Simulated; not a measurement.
Crystal: GdTlS2.

```xyz
4
Lattice="2.0337 1.1741 7.4869 -2.0337 1.1741 7.4869 0.0000 -2.3483 7.4869" Properties=species:S:1:pos:R:3 pbc="T T T"
Tl    0.0000    0.0000   11.2304
Gd    0.0000    0.0000    0.0000
S     0.0000    0.0000   16.4716
S     0.0000    0.0000    5.9892
```

The cell comes from a database or a generator and needn't be the stable form of this composition.

Base run:

| Quantity | Value |
| --- | --- |
| Program | unnamed code |
| Functional | PBE |
| Potentials or basis | built-in PAW |
| Cutoff | 420 eV (not typed: the program's choice for these potentials) |
| k mesh | 8 × 8 × 8 |
| Occupations | fermi-dirac, width 0.05 eV |
| Spin | collinear spin, ferromagnetic start |
| Starting moments | [0.0, 7.0, 0.0, 0.0] μB |

Its results: band gap on the k mesh 0.83 eV, indirect (least direct gap 0.89 eV); pressure 0.5 GPa; largest force 0.015 eV/Å.

The run is repeated on the same cell with these changes: spin from collinear spin, ferromagnetic start to no spin polarisation. What comes out?

Band gap on the k mesh none (metal or under the smearing width); pressure -0.4 GPa; largest force 0.192 eV/Å.

Caveats: without U or exact exchange the f levels are misplaced, which can close gaps and shift moments and volumes; spin-orbit coupling is left out, which as a rule narrows the gap of such compounds by several tenths of an eV (some runs); a cell with one magnetic atom can't hold antiferromagnetic order, which such compounds often take (some runs).

A k mesh can miss the band edges.

Cost: of two timed runs behind this (PBE single point; inputs of 4 atoms), the shorter took 9.7 s of wall time and the longer 14 s, on 2 threads of Intel Xeon Platinum 8259CL (Skylake/Cascade Lake). Launch command: `dft run input.yaml --threads 2 --pin off --max-ram 5632MiB --backend cpu --events-out ev --progress --plain --runs-dir out`. The hosts were shared, and the program was a development build.
